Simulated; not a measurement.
# InTe (Fm-3m): from the first guess to the electronic structure

Task: find the zero-pressure cell of InTe (Fm-3m) and describe its electrons.

Computed with an electronic-structure code (DFT PBEsol, scalar-relativistic, plane waves, PAW, unless a step's input says otherwise).

### Step 1. Starting point

Symmetry: Fm-3m, No. 225, cubic system. The conventional cell has a = 5.789 Å, b = 5.789 Å, c = 5.789 Å, α = 90.00°, β = 90.00°, γ = 90.00°. In (site symmetry m-3m) is surrounded by 6 Te at 2.89 Å. Te (site symmetry m-3m) has 6 In at 2.89 Å as nearest neighbours.

Coordinates:

```
CELL_PARAMETERS angstrom
0.00000 2.89458 2.89458
2.89458 0.00000 2.89458
2.89458 2.89458 0.00000
ATOMIC_POSITIONS crystal
In 0.00000 0.00000 0.00000
Te 0.50000 0.50000 0.50000
```

### Step 2. At the starting volume

File input.yaml:

```yaml
crystal:
  lattice:
    - [0.0, 2.894584788, 2.894584788]
    - [2.894584788, 0.0, 2.894584788]
    - [2.894584788, 2.894584788, 0.0]
  atoms:
    - { symbol: In, position: [0.0, 0.0, 0.0] }
    - { symbol: Te, position: [0.5, 0.5, 0.5] }
basis:
  ecutwfc: 420
  ecutrho_ratio: 4
kpoints:
  mp_grid: { grid: [10, 10, 10] }
hamiltonian:
  xc: pbesol
scf:
  occupations: { method: gaussian, width: 0.05 }
output:
  forces: true
  stress: true
  eigenvalues: true
```

What it wrote, shortened:

```text
Warning: RAYON_NUM_THREADS=4 ignored (pool sized by the plan → 4); use --threads N
[...]
Pseudopotentials: kind: paw
Pseudopotential: In, paw, valence charge 13, recommended cutoff 420 eV (normal), In.paw
Pseudopotential: Te, paw, valence charge 16, recommended cutoff 420 eV (normal), Te.paw
Functional definition: PBEsol
[...]
Crystal: 2 atoms, lattice volume = 48.505 Å³
Basis set: ecut = 420 eV, 941 PW (Γ), exchange–correlation on 60×60×60 points (8 copies of the dense FFT grid, shifted against one another)
Bands: 19, of which v1, the nominal top of the filled ones, is band 15 counted from 1 (14 counted from 0)
Symmetry: 48 space group operations
Space group: Fm-3m (ITA 225), of the structure as read, at distance tolerance 3.6e-5 Å
k-points: 47 of 1000
[...]
SCF iter   1: F=—  HF=-12427.142093 eV  |F-HF|=—  |Δ(HF+E_count)|=         —  Δρ=2.92e-3  dr2=3.91e-3  ethr=1.77e-3  ⟨swp⟩=6.0  Hψ=4568  notcnv=0
[...]
SCF iter   6: F=-12427.138184 eV  HF=-12427.138184 eV  |F-HF|=6.28e-8  |Δ(HF+E_count)|=   1.28e-8  Δρ=1.37e-5  dr2=6.24e-8  ethr=3.45e-10  ⟨swp⟩=7.1  Hψ=4344  notcnv=0
[...]
SCF converged after 6 iterations
Free energy (F): -12427.138184 eV
[...]
E sigma→0 (E₀):  -12427.137972 eV
Entropy (-TS):   -0.000424 eV (-0.212 meV/atom)
Fermi energy:    13.108179 eV
[...]
--- Forces (eV/Å), atoms counted from 1 ---
  atom   1  In    -0.00000000     0.00000000    -0.00000000
  atom   2  Te     0.00000000    -0.00000000    -0.00000000
[...]
--- Stress (GPa, compression-positive) ---
       14.433675      -0.000000      -0.000000
       -0.000000      14.433675      -0.000000
        0.000000       0.000000      14.433675
  P = ⅓ Tr σ = 14.4337 GPa (144.337 kbar)
--- Band table (eV; the first three rows and the last of 47) ---
  k-point 0: bands = ["-24.5249", "-24.5249", "-24.5143", "-24.5143", "-24.5143", "-2.1202", "-2.1202", "-2.0804", "-2.0804", "-2.0804", "-1.2153", "10.9094", "10.9094", "10.9094", "11.6131", "18.2922", "18.2922", "18.2922", "18.6277"]
[...]
```

It took 1.5 s on 4 threads of an Arm CPU, shared host; peak memory 0.37 GiB.

In short: volume 24.253 Å³/atom, pressure 14.43 GPa, metallic.

### Step 3. Stepping to 26.586 Å³/atom

Edit input.yaml of step 2 so:

```diff
@@ -2,5 +2,5 @@
   lattice:
-    - [0.0, 2.894584788, 2.894584788]
-    - [2.894584788, 0.0, 2.894584788]
-    - [2.894584788, 2.894584788, 0.0]
+    - [0.0, 2.9845998295, 2.9845998295]
+    - [2.9845998295, 0.0, 2.9845998295]
+    - [2.9845998295, 2.9845998295, 0.0]
   atoms:
```

What it wrote, shortened:

```text
Warning: RAYON_NUM_THREADS=4 ignored (pool sized by the plan → 4); use --threads N
[...]
Pseudopotentials: kind: paw
Pseudopotential: In, paw, valence charge 13, recommended cutoff 420 eV (normal), In.paw
Pseudopotential: Te, paw, valence charge 16, recommended cutoff 420 eV (normal), Te.paw
Functional definition: PBEsol
[...]
Crystal: 2 atoms, lattice volume = 53.173 Å³
Basis set: ecut = 420 eV, 1037 PW (Γ), exchange–correlation on 60×60×60 points (8 copies of the dense FFT grid, shifted against one another)
Bands: 19, of which v1, the nominal top of the filled ones, is band 15 counted from 1 (14 counted from 0)
Symmetry: 48 space group operations
Space group: Fm-3m (ITA 225), of the structure as read, at distance tolerance 3.8e-5 Å
k-points: 47 of 1000
[...]
SCF iter   1: F=—  HF=-12427.426333 eV  |F-HF|=—  |Δ(HF+E_count)|=         —  Δρ=2.92e-3  dr2=4.94e-3  ethr=1.77e-3  ⟨swp⟩=6.1  Hψ=4629  notcnv=0
[...]
SCF iter   6: F=-12427.422367 eV  HF=-12427.422367 eV  |F-HF|=1.22e-8  |Δ(HF+E_count)|=   2.45e-7  Δρ=7.52e-6  dr2=1.66e-8  ethr=3.45e-10  ⟨swp⟩=7.3  Hψ=4519  notcnv=0
[...]
SCF converged after 6 iterations
Free energy (F): -12427.422367 eV
[...]
E sigma→0 (E₀):  -12427.422019 eV
Entropy (-TS):   -0.000695 eV (-0.347 meV/atom)
Fermi energy:    11.344381 eV
[...]
--- Forces (eV/Å), atoms counted from 1 ---
  atom   1  In    -0.00000000     0.00000000    -0.00000000
  atom   2  Te     0.00000000    -0.00000000    -0.00000000
[...]
--- Stress (GPa, compression-positive) ---
        5.805243       0.000000       0.000000
       -0.000000       5.805243       0.000000
       -0.000000      -0.000000       5.805243
  P = ⅓ Tr σ = 5.8052 GPa (58.052 kbar)
--- Band table (eV; the first three rows and the last of 47) ---
  k-point 0: bands = ["-25.9201", "-25.9201", "-25.9135", "-25.9135", "-25.9135", "-3.5296", "-3.5296", "-3.4978", "-3.4978", "-3.4978", "-2.0736", "9.4548", "9.4681", "9.4681", "9.4681", "16.7381", "16.7381", "16.7381", "16.7890"]
[...]
```

Run time: 1.5 s. Hardware: 4 threads of an Arm CPU, shared host; peak memory 0.38 GiB.

This gives: volume 26.586 Å³/atom, pressure 5.81 GPa, a metal on this mesh.

### Step 4. Next volume: 29.202 Å³/atom

Edit input.yaml of step 3 so:

```diff
@@ -2,5 +2,5 @@
   lattice:
-    - [0.0, 2.9845998295, 2.9845998295]
-    - [2.9845998295, 0.0, 2.9845998295]
-    - [2.9845998295, 2.9845998295, 0.0]
+    - [0.0, 3.0794393742, 3.0794393742]
+    - [3.0794393742, 0.0, 3.0794393742]
+    - [3.0794393742, 3.0794393742, 0.0]
   atoms:
```

What it wrote, shortened:

```text
Warning: RAYON_NUM_THREADS=4 ignored (pool sized by the plan → 4); use --threads N
[...]
Pseudopotentials: kind: paw
Pseudopotential: In, paw, valence charge 13, recommended cutoff 420 eV (normal), In.paw
Pseudopotential: Te, paw, valence charge 16, recommended cutoff 420 eV (normal), Te.paw
Functional definition: PBEsol
[...]
Crystal: 2 atoms, lattice volume = 58.404 Å³
Basis set: ecut = 420 eV, 1139 PW (Γ), exchange–correlation on 60×60×60 points (8 copies of the dense FFT grid, shifted against one another)
Bands: 19, of which v1, the nominal top of the filled ones, is band 15 counted from 1 (14 counted from 0)
Symmetry: 48 space group operations
Space group: Fm-3m (ITA 225), of the structure as read, at distance tolerance 3.9e-5 Å
k-points: 47 of 1000
[...]
SCF iter   1: F=—  HF=-12427.511775 eV  |F-HF|=—  |Δ(HF+E_count)|=         —  Δρ=2.88e-3  dr2=6.24e-3  ethr=1.77e-3  ⟨swp⟩=6.2  Hψ=4663  notcnv=0
[...]
SCF iter   6: F=-12427.507499 eV  HF=-12427.507499 eV  |F-HF|=3.47e-8  |Δ(HF+E_count)|=   3.39e-7  Δρ=1.46e-5  dr2=8.12e-8  ethr=3.45e-10  ⟨swp⟩=4.7  Hψ=4408  notcnv=0
[...]
SCF converged after 6 iterations
Free energy (F): -12427.507499 eV
[...]
E sigma→0 (E₀):  -12427.507145 eV
Entropy (-TS):   -0.000707 eV (-0.354 meV/atom)
Fermi energy:    9.728050 eV
[...]
--- Forces (eV/Å), atoms counted from 1 ---
  atom   1  In    -0.00000000     0.00000000    -0.00000000
  atom   2  Te     0.00000000    -0.00000000    -0.00000000
[...]
--- Stress (GPa, compression-positive) ---
       -0.062141      -0.000000       0.000000
        0.000000      -0.062141      -0.000000
        0.000000      -0.000000      -0.062141
  P = ⅓ Tr σ = -0.0621 GPa (-0.621 kbar)
--- Band table (eV; the first three rows and the last of 47) ---
  k-point 0: bands = ["-27.2272", "-27.2272", "-27.2234", "-27.2234", "-27.2234", "-4.8773", "-4.8773", "-4.8534", "-4.8534", "-4.8534", "-2.8970", "7.4879", "8.1308", "8.1308", "8.1308", "15.0466", "15.0466", "15.0466", "15.2944"]
[...]
```

Run time: 1.6 s. Hardware: 4 threads of an Arm CPU, shared host; peak memory 0.38 GiB.

In short: volume 29.202 Å³/atom, pressure -0.06 GPa, a metal on this mesh.

### Step 5. Pressure against volume so far

```tsv
step	level	mesh	relaxed	volume (Å³/atom)	pressure (GPa)
2	PBEsol	10×10×10	nothing	24.253	14.43
3	PBEsol	10×10×10	nothing	26.586	5.81
4	PBEsol	10×10×10	nothing	29.202	-0.06
```

How the cell compares, before and after:

| cell as typed | before | after | change |
| --- | --- | --- | --- |
| a (Å) | 4.094 | 4.355 | +6.4 % |
| b (Å) | 4.094 | 4.355 | +6.4 % |
| c (Å) | 4.094 | 4.355 | +6.4 % |
| volume (Å³/atom) | 24.253 | 29.202 | +20.4 % |
| shortest distance (Å) | 2.895 | 3.079 | +6.4 % |
| space group | Fm-3m | Fm-3m | same |

### Step 6. A single point with the electronic structure

Edit input.yaml of step 4 so:

```diff
@@ -13,2 +13,7 @@
   mp_grid: { grid: [10, 10, 10] }
+  band_path:
+    path:
+      - [[0.0, 0.0, 0.0], [0.5, 0.0, 0.5], [0.625, 0.25, 0.625]]
+      - [[0.375, 0.375, 0.75], [0.0, 0.0, 0.0], [0.5, 0.5, 0.5], [0.5, 0.25, 0.75], [0.5, 0.0, 0.5]]
+    npoints: 14
 hamiltonian:
@@ -21 +26,4 @@
   eigenvalues: true
+  populations: true
+  dos: { projected: true, de: 0.02, nscf_kmesh: { grid: [15, 15, 15] } }
+  bader: false
```

What it wrote:

```text
Warning: RAYON_NUM_THREADS=4 ignored (pool sized by the plan → 4); use --threads N
Engine: dft, aarch64-unknown-linux-gnu
Pseudopotentials: kind: paw
Pseudopotential: In, paw, valence charge 13, recommended cutoff 420 eV (normal), In.paw
Pseudopotential: Te, paw, valence charge 16, recommended cutoff 420 eV (normal), Te.paw
Functional definition: PBEsol
  exchange = pbesol_x
  correlation = pbesol_c
Crystal: 2 atoms, lattice volume = 58.404 Å³
Basis set: ecut = 420 eV, 1139 PW (Γ), exchange–correlation on 60×60×60 points (8 copies of the dense FFT grid, shifted against one another)
Bands: 19, of which v1, the nominal top of the filled ones, is band 15 counted from 1 (14 counted from 0)
Symmetry: 48 space group operations
Space group: Fm-3m (ITA 225), of the structure as read, at distance tolerance 3.9e-5 Å
k-points: 47 of 1000
Non-local potential: In, projectors of the file, l = 0: 2, l = 1: 2, l = 2: 2, l = 3: 2
Non-local potential: Te, projectors of the file, l = 0: 2, l = 1: 2, l = 2: 2, l = 3: 2
PAW form: soft (Blöchl's): semilocal exchange-correlation on the pseudo side does not see the compensation charge
PAW frozen core: In, regenerated for the run's functional, and the local potential with it (the file was generated under x = pbe(κ = 0.804, μ = 0.2195149727645171), c = pbe(β = 0.06672455060314922))
PAW frozen core: Te, regenerated for the run's functional, and the local potential with it (the file was generated under x = pbe(κ = 0.804, μ = 0.2195149727645171), c = pbe(β = 0.06672455060314922))
PAW one-centre angular grid: In, 590 points (default); XC on 64 Gauss nodes
PAW one-centre angular grid: Te, 590 points (default); XC on 64 Gauss nodes
Initial density: superposition of atomic densities (neutral atoms: chi_scale 0, normalization atom), corrected by the library's trained network
Initial wavefunctions: pseudopotential atomic-orbital guess
Functional: x = pbesol(κ = 0.804, μ = 0.12345679012345678), c = pbesol(β = 0.046)
SCF iter   1: F=—  HF=-12427.511775 eV  |F-HF|=—  |Δ(HF+E_count)|=         —  Δρ=2.88e-3  dr2=6.24e-3  ethr=1.77e-3  ⟨swp⟩=6.2  Hψ=4663  notcnv=0
preconditioner: auto → none  [insulator: Δε(μ)=0.148 eV  Ē_g=14.265 eV  σ=0.050 eV  W_gap=0.59  n_scr=14 (ndim 8)  ℏωp=21.2 eV  f_vac=0.009  D(μ)=0.54/eV (n_scr^D=0)  ε∞_Penn≈3.2]
SCF iter   2: F=—  HF=-12427.507455 eV  |F-HF|=—  |Δ(HF+E_count)|=   4.32e-3  Δρ=8.94e-4  dr2=3.87e-4  ethr=2.15e-5  ⟨swp⟩=2.1  Hψ=1833  notcnv=0  defer=7
SCF iter   3: F=—  HF=-12427.507491 eV  |F-HF|=—  |Δ(HF+E_count)|=   3.55e-5  Δρ=3.18e-4  dr2=3.96e-5  ethr=1.33e-6  ⟨swp⟩=2.9  Hψ=1514  notcnv=0  defer=7
SCF iter   4: F=—  HF=-12427.507497 eV  |F-HF|=—  |Δ(HF+E_count)|=   5.98e-6  Δρ=1.11e-4  dr2=5.37e-6  ethr=1.37e-7  ⟨swp⟩=2.0  Hψ=1325  notcnv=0  defer=7
SCF iter   5: F=—  HF=-12427.507499 eV  |F-HF|=—  |Δ(HF+E_count)|=   1.83e-6  Δρ=5.13e-5  dr2=9.59e-7  ethr=1.85e-8  ⟨swp⟩=2.5  Hψ=1364  notcnv=0  defer=7
SCF iter   6: F=-12427.507499 eV  HF=-12427.507499 eV  |F-HF|=3.47e-8  |Δ(HF+E_count)|=   3.39e-7  Δρ=1.46e-5  dr2=8.12e-8  ethr=3.45e-10  ⟨swp⟩=4.7  Hψ=4408  notcnv=0
SCF 1 converged in 6 iterations: F = -12427.507499 eV  dr2 = 8.12e-8
NSCF: frozen V_eff on 86 k-points
NSCF: frozen V_eff on 120 k-points
SCF converged after 6 iterations
Free energy (F): -12427.507499 eV
Harris-Foulkes:  -12427.507499 eV  (|F-HF|=3.47e-8)
Internal energy: -12427.506792 eV  (E = F + TS)
E sigma→0 (E₀):  -12427.507145 eV
Entropy (-TS):   -0.000707 eV (-0.354 meV/atom)
Fermi energy:    9.728050 eV
--- Per-component energies (eV) ---
  E_band       = -279.953192
  E_kinetic    = 423.172720
  E_local      = -2319.965132  (includes V_loc(G=0)·N_el)
  E_nonlocal   = 60.341456
  E_hartree    = 1220.905899
  E_xc         = -337.464188
  E_vxc        = -204.725891  (∫ρ·V_xc dr)
  E_paw        = -8667.256106  (= ΣΔE_a)
  E_vpaw       = -680.603923  (= ΣTr[D̂ρ^β])
  E_aug_tail   = -0.000139  (compensation charges beyond the density's cutoff)
  E_ewald      = -2807.852018
  E_core_change = 0.610718  (= ΣΔE_core)
  E_smearing   = -0.000707  (= −TS)
  E_closure    = -0.000000  (closes the sum)
  Σ components = -12427.507499   (vs F -12427.507499, Δ=0.00e0)
--- Forces (eV/Å), atoms counted from 1 ---
  atom   1  In    -0.00000000     0.00000000     0.00000000
  atom   2  Te     0.00000000    -0.00000000    -0.00000000
  max |Σ_I F_I| component: 3.14e-29 eV/Å
--- Stress (GPa, compression-positive) ---
       -0.062141      -0.000000       0.000000
       -0.000000      -0.062141       0.000000
        0.000000       0.000000      -0.062141
  P = ⅓ Tr σ = -0.0621 GPa (-0.621 kbar)
--- Band table (eV; the first three rows and the last of 47) ---
  k-point 0: bands = ["-27.2272", "-27.2272", "-27.2234", "-27.2234", "-27.2234", "-4.8773", "-4.8773", "-4.8534", "-4.8534", "-4.8534", "-2.8970", "7.4879", "8.1308", "8.1308", "8.1308", "15.0466", "15.0466", "15.0466", "15.2944"]
  k-point 1: bands = ["-27.2271", "-27.2271", "-27.2234", "-27.2234", "-27.2234", "-4.8801", "-4.8801", "-4.8534", "-4.8512", "-4.8512", "-2.8137", "6.4244", "8.1434", "8.1434", "9.0761", "14.2407", "14.3917", "14.3917", "15.3778"]
  k-point 2: bands = ["-27.2271", "-27.2271", "-27.2233", "-27.2231", "-27.2231", "-4.8883", "-4.8883", "-4.8537", "-4.8445", "-4.8445", "-2.5755", "5.1156", "8.1859", "8.1859", "9.9976", "13.2945", "13.3852", "13.3852", "15.4629"]
  k-point 46: bands = ["-27.2274", "-27.2265", "-27.2232", "-27.2225", "-27.2217", "-5.0303", "-4.8834", "-4.8527", "-4.8334", "-4.8101", "-1.1069", "4.3106", "5.0151", "5.6035", "9.5896", "12.8712", "14.2276", "15.8318", "17.4358"]
--- Löwdin populations: 2 sites ---
  site symbol       q [e]
     0     In     13.1031
     1     Te     15.8515
  spilling = 0.001564 (of n_electrons = 29.000000)
```

Run time: 4.3 s. Hardware: 4 threads of an Arm CPU, shared host; peak memory 0.39 GiB.

Read off: volume 29.202 Å³/atom, pressure -0.06 GPa, a metal on this mesh.

From the band file, the three levels under and over the Fermi level at the path's corners (eV, zero at the Fermi level):

```tsv
point	filled	empty
Γ	-1.60 -1.60 -1.60	
X	-4.01 -3.25 -3.25	2.72
U	-4.82 -2.72 -1.42	4.01 4.78
K	-4.82 -2.72 -1.42	4.01 4.78
L	-6.99 -1.34 -1.34	1.09 1.96 1.96
W	-5.49 -4.43 -4.43	0.36 2.58
```

Empty levels over 5.1 eV, where the set of bands solved is no longer complete, are left out.

Bands that cross the Fermi level on the path (counted from 0), with the number of crossings: 14: 6.

The density of states, summed over windows 1 eV wide (Fermi level at zero):

```tsv
from	to	total	Te 5p	In 5p	In 5s
-7	-6	0.80	0.37	0.03	0.37
-6	-5	0.99	0.42	0.09	0.41
-5	-4	0.63	0.31	0.16	0.13
-4	-3	1.19	0.74	0.34	0.08
-3	-2	1.50	1.07	0.33	0.07
-2	-1	1.26	0.95	0.17	0.10
-1	0	0.58	0.22	0.13	0.20
0	1	0.94	0.37	0.20	0.31
1	2	0.30	0.05	0.15	0.04
2	3	1.33	0.13	0.94	0.04
3	4	1.51	0.23	0.74	0.05
4	5	1.68	0.32	0.77	0.04
```

### Step 7. What came out

| quantity | value |
| --- | --- |
| space group | Fm-3m (No. 225) |
| conventional cell | a = 6.159 Å, b = 6.159 Å, c = 6.159 Å, α = 90.00°, β = 90.00°, γ = 90.00° |
| volume | 29.202 Å³/atom |
| pressure | -0.06 GPa |
| gap | none (metal) |
| states at the Fermi level | 0.94 per eV per cell |

What this shows: Over the 3 runs shown the cell moved from 24.25 to 29.20 Å³/atom, a change of +20.4 %, where the pressure is zero within 0.06 GPa. There is no gap at this level of theory; the largest share of the states at the Fermi level is Te 5p (44 % of the projected weight, then In 5s with 34 %). Spin polarisation wasn't allowed in this run. Spin–orbit coupling is left out, though the cell holds Te; it can open a gap where p bands cross.
